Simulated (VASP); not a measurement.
Write the native input for VASP 6.6.1 that does the following.

* Task: single point
* Functional: PBE
* Potentials or basis: VASP PAW PBE potentials, release 64 (Sc_sv, S)
* Cutoff: 520 eV
* k mesh: 9 × 9 × 9
* Occupations: gaussian, width 0.1 eV
* Spin: no spin polarisation
* Further INCAR settings: ALGO = Normal; EDIFF = 1e-07; NBANDS = 16

The structure of ScS lies in POSCAR:

```
ScS
1.0
    0.0000000000      2.5830000000      2.5830000000
    2.5830000000      0.0000000000      2.5830000000
    2.5830000000      2.5830000000      0.0000000000
Sc S
1 1
Direct
    0.5000000000      0.5000000000      0.5000000000
    0.0000000000      0.0000000000      0.0000000000
```

One way to write it, as run:

INCAR

```
PREC     = Accurate       # precision mode
ENCUT    = 520            # plane-wave cutoff, eV
EDIFF    = 1E-7           # SCF threshold, eV
ISMEAR   = 0              # smearing method
SIGMA    = 0.1            # smearing width, eV
LREAL    = F              # projectors in reciprocal space
LASPH    = T              # aspherical terms in the spheres
NELM     = 100            # most SCF steps
ALGO     = Normal         # electronic algorithm
ISIF     = 2              # what is computed and relaxed
LWAVE    = F              # write WAVECAR
LCHARG   = F              # write CHGCAR
GGA      = PE             # functional
NBANDS   = 16             # bands
```

KPOINTS

```
Automatic mesh
0
Gamma
  9 9 9
```

Potentials or basis: VASP PAW PBE potentials, release 64 (Sc_sv, S).

Launch:

```bash
$ cat potpaw_PBE.64/Sc_sv/POTCAR potpaw_PBE.64/S/POTCAR > POTCAR
$ mpirun -np 1 vasp_std > vasp.out
```

It gave:

```
Pressure               : 3.4 GPa
Band gap on the k mesh : none (metal or under the smearing width)
```

Wall time 9.7 s on 1 thread of Intel(R) Xeon(R) 6975P-C (Granite Rapids), with other jobs on the host, peak memory 0.16 GiB.
